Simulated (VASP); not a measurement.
InGaAs2 under changes of volume

One of the cells (27.252 Å³/atom); the others are scaled copies at fixed shape and fractional positions:

```
In As Ga
1.0
     2.12842    1.22884    6.94621
    -2.12842    1.22884    6.94621
     0.00000   -2.45769    6.94621
In As Ga
1 2 1
Direct
  0.62486 0.62486 0.62486
  0.49560 0.49560 0.49560
  0.00475 0.00475 0.00475
  0.12479 0.12479 0.12479
```

The cell comes from a database or a generator and needn't be the stable form of this composition.

| Property | Result |
| --- | --- |
| Program | VASP 6.6.1 |
| Functional | PBEsol |
| Potentials or basis | VASP PAW PBE potentials, release 64 (In_d, As, Ga_d) |
| Cutoff | 520 eV |
| k mesh | 7 × 7 × 7 |
| Occupations | fermi-dirac, width 0.05 eV |
| Spin | no spin polarisation |

```tsv
volume (Å³/atom)	energy over the lowest point (meV/atom)	pressure (GPa)	largest force (eV/Å)
25.114	?	?	?
25.649	0.00	-0.4	0.073
26.183	3.15	-1.5	0.053
27.252	20.06	-3.5	0.019
27.786	33.03	-4.3	0.034
28.320	48.56	-5.0	0.050
```

**Question.** What does the run at 25.114 Å³/atom give?

**Answer.** Energy over the lowest point 0.99 meV/atom; pressure 0.9 GPa; largest force 0.101 eV/Å.

Worked out: A Birch-Murnaghan fit of order 3 (a polynomial in V^(-2/3)) to the other rows has its minimum at 25.50 Å³/atom, just outside them, with B0 = V·E''(V) = 61 GPa and B' = 4.7 at fixed shape and positions, which overstates the stiffness. It gives 0.99 meV/atom at 25.114 Å³/atom, against the run's 0.99, and -dE/dV = 1.0 GPa, against 0.9.

Energies are extrapolated to zero smearing.

Caveats: the PAW data sets were made with another functional, which shifts forces and pressure a little.

Timing: 6 timed runs behind this (PBEsol equation of state; inputs of 4 atoms) needed 2.5 to 2.8 min of wall time each (median 2.7 min), on one MPI rank of Intel Xeon 6975P-C (Granite Rapids). Launch command: `mpirun -np 1 vasp_std > vasp.out`. The hosts were shared with other jobs, which can slow a run.
